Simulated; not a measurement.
# ThPd2B2C (ThB2Pd2C-type): how the settings move a calculation

How sensitive is a calculation of ThPd2B2C (ThB2Pd2C-type) to its settings? A reference run comes first, then three runs with altered input.

Computed with an electronic-structure code (reference: DFT PBE, scalar-relativistic, plane waves, PAW, unless a step's input says otherwise).

8 further runs of the same task are left out: 1 for a known fault of the program, 1 that didn't finish, 6 set aside as unsound or not needed.

### Step 1. Starting point

The structure is tetragonal, space group I4/mmm (No. 139). The conventional cell has a = 3.848 Å, b = 3.848 Å, c = 10.783 Å, α = 90.00°, β = 90.00°, γ = 90.00°. B (site symmetry 4mm) has 1 C at 1.49 Å as nearest neighbours. Around C (site symmetry 4/mmm) lie 2 B at 1.49 Å. Pd (site symmetry -4m2) has 4 B at 2.27 Å as nearest neighbours. Around Th (site symmetry 4/mmm) lie 4 C at 2.72 Å and 8 B at 3.10 Å.

As a file:

```cif
data_structure
_symmetry_space_group_name_H-M 'P 1'
_symmetry_Int_Tables_number 1
_cell_length_a 6.0391
_cell_length_b 6.0391
_cell_length_c 6.0391
_cell_angle_alpha 142.847
_cell_angle_beta 142.847
_cell_angle_gamma 53.556
_cell_volume 79.82
loop_
_atom_site_label
_atom_site_type_symbol
_atom_site_fract_x
_atom_site_fract_y
_atom_site_fract_z
_atom_site_occupancy
B1 B 0.13795 0.13795 0.00000 1
B2 B 0.86205 0.86205 0.00000 1
C1 C 0.00000 0.00000 0.00000 1
Pd1 Pd 0.75000 0.25000 0.50000 1
Pd2 Pd 0.25000 0.75000 0.50000 1
Th1 Th 0.50000 0.50000 0.00000 1
```

### Step 2. The reference run

Contents of input.yaml:

```yaml
crystal:
  lattice:
    - [-1.9239056344, 1.9239056344, 5.3914786818]
    - [1.9239056344, -1.9239056344, 5.3914786818]
    - [1.9239056344, 1.9239056344, -5.3914786818]
  atoms:
    - { symbol: B, position: [0.1379517696, 0.1379517696, 0.0] }
    - { symbol: B, position: [0.8620482304, 0.8620482304, 0.0] }
    - { symbol: C, position: [0.0, 0.0, 0.0] }
    - { symbol: Pd, position: [0.75, 0.25, 0.5] }
    - { symbol: Pd, position: [0.25, 0.75, 0.5] }
    - { symbol: Th, position: [0.5, 0.5, 0.0] }
basis:
  ecutwfc: 420
  ecutrho_ratio: 4
kpoints:
  mp_grid: { grid: [8, 8, 8] }
hamiltonian:
  xc: pbe
scf:
  occupations: { method: gaussian, width: 0.05 }
output:
  forces: true
  stress: true
  eigenvalues: true
relax:
  f_tol: 0.01
  max_steps: 40
  cell: { stress_tol: 0.1, fix: [volume] }
```

On the command line:

```console
$ dft run input.yaml --threads 8 --pin off --max-ram 12288MiB --backend cpu --events-out ev --progress --plain --runs-dir out
```

### Step 3. Changing settings: hubbard.sites [{species: Th, l: f, u_eff: 4.0}], hubbard.double_counting amf

Contents of input.yaml:

```yaml
crystal:
  lattice:
    - [-1.923869133886, 1.923869133886, 5.391683262874]
    - [1.923869133886, -1.923869133886, 5.391683262874]
    - [1.923869133886, 1.923869133886, -5.391683262874]
  atoms:
    - { symbol: B, position: [0.1380339402733, 0.1380339402733, -2.214432801291e-35] }
    - { symbol: B, position: [0.8619660597267, 0.8619660597267, 1.187107212992e-35] }
    - { symbol: C, position: [2.513693915144e-21, 2.513693915144e-21, 1.238280701023e-36] }
    - { symbol: Pd, position: [0.75, 0.25, 0.5] }
    - { symbol: Pd, position: [0.25, 0.75, 0.5] }
    - { symbol: Th, position: [0.5, 0.5, -1.383717918289e-35] }
basis:
  ecutwfc: 420
  ecutrho_ratio: 4
kpoints:
  mp_grid: { grid: [8, 8, 8] }
hamiltonian:
  xc: pbe
  hubbard: { sites: [{ species: Th, l: f, u_eff: 4.0 }], double_counting: amf }
scf:
  occupations: { method: gaussian, width: 0.05 }
output:
  forces: true
  stress: true
```

### Step 4. Changing settings: occupations.method tetrahedron, scf.algorithm density_mixing, width left out

Contents of input.yaml:

```yaml
crystal:
  lattice:
    - [-1.923869133886, 1.923869133886, 5.391683262874]
    - [1.923869133886, -1.923869133886, 5.391683262874]
    - [1.923869133886, 1.923869133886, -5.391683262874]
  atoms:
    - { symbol: B, position: [0.1380339402733, 0.1380339402733, -2.214432801291e-35] }
    - { symbol: B, position: [0.8619660597267, 0.8619660597267, 1.187107212992e-35] }
    - { symbol: C, position: [2.513693915144e-21, 2.513693915144e-21, 1.238280701023e-36] }
    - { symbol: Pd, position: [0.75, 0.25, 0.5] }
    - { symbol: Pd, position: [0.25, 0.75, 0.5] }
    - { symbol: Th, position: [0.5, 0.5, -1.383717918289e-35] }
basis:
  ecutwfc: 420
  ecutrho_ratio: 4
kpoints:
  mp_grid: { grid: [8, 8, 8] }
hamiltonian:
  xc: pbe
scf:
  occupations: { method: tetrahedron }
  algorithm: density_mixing
output:
  forces: true
  stress: true
```

### Step 5. Changing settings: occupations.method tetrahedron_uncorrected, width left out

Contents of input.yaml:

```yaml
crystal:
  lattice:
    - [-1.923869133886, 1.923869133886, 5.391683262874]
    - [1.923869133886, -1.923869133886, 5.391683262874]
    - [1.923869133886, 1.923869133886, -5.391683262874]
  atoms:
    - { symbol: B, position: [0.1380339402733, 0.1380339402733, -2.214432801291e-35] }
    - { symbol: B, position: [0.8619660597267, 0.8619660597267, 1.187107212992e-35] }
    - { symbol: C, position: [2.513693915144e-21, 2.513693915144e-21, 1.238280701023e-36] }
    - { symbol: Pd, position: [0.75, 0.25, 0.5] }
    - { symbol: Pd, position: [0.25, 0.75, 0.5] }
    - { symbol: Th, position: [0.5, 0.5, -1.383717918289e-35] }
basis:
  ecutwfc: 420
  ecutrho_ratio: 4
kpoints:
  mp_grid: { grid: [8, 8, 8] }
hamiltonian:
  xc: pbe
scf:
  occupations: { method: tetrahedron_uncorrected }
output:
  forces: true
  stress: true
```

**Question.** What will these runs give? Wanted: for each run, ending; energy change; pressure; gap; force.

As calculated:

```csv
run,ending,energy change,pressure (GPa),gap (eV),force (eV/Å),cycles,time
reference,converged,0,0.0,0.00,0.00,-,6.1 s
"1: hubbard.sites [{species: Th, l: f, u_eff: 4.0}], hubbard.double_counting amf",converged,-1.7 meV/atom (U changed: no physical gain or loss),0.0,0.00,0.01,12,3.4 s
"2: occupations.method tetrahedron, scf.algorithm density_mixing, width left out",converged,-1.0 meV/atom (σ→0),-0.1,0.00,0.05,7,1.5 s
"3: occupations.method tetrahedron_uncorrected, width left out",converged,+9.9 meV/atom (σ→0),0.1,0.00,0.08,7,1.6 s
```

What this shows: Of the converged runs whose energies compare with the reference's, «occupations.method tetrahedron_uncorrected, width left out» moves the energy most (+9.9 meV/atom). A changed U is a change of model: its shifts are not errors of convergence. Of the variants the dearest is «hubbard.sites [{species: Th, l: f, u_eff: 4.0}], hubbard.double_counting amf» (3.4 s), the cheapest «occupations.method tetrahedron, scf.algorithm density_mixing, width left out» (1.5 s), on a shared host.

Run times: 4 timed runs behind this (inputs of 6 atoms) took 1.5 to 6.1 s of wall time each, on 8 threads of Arm Neoverse V1. For example: PBE fixed-volume relaxation, 6.1 s. The machines were shared, so the times are rough. The program was a development build.
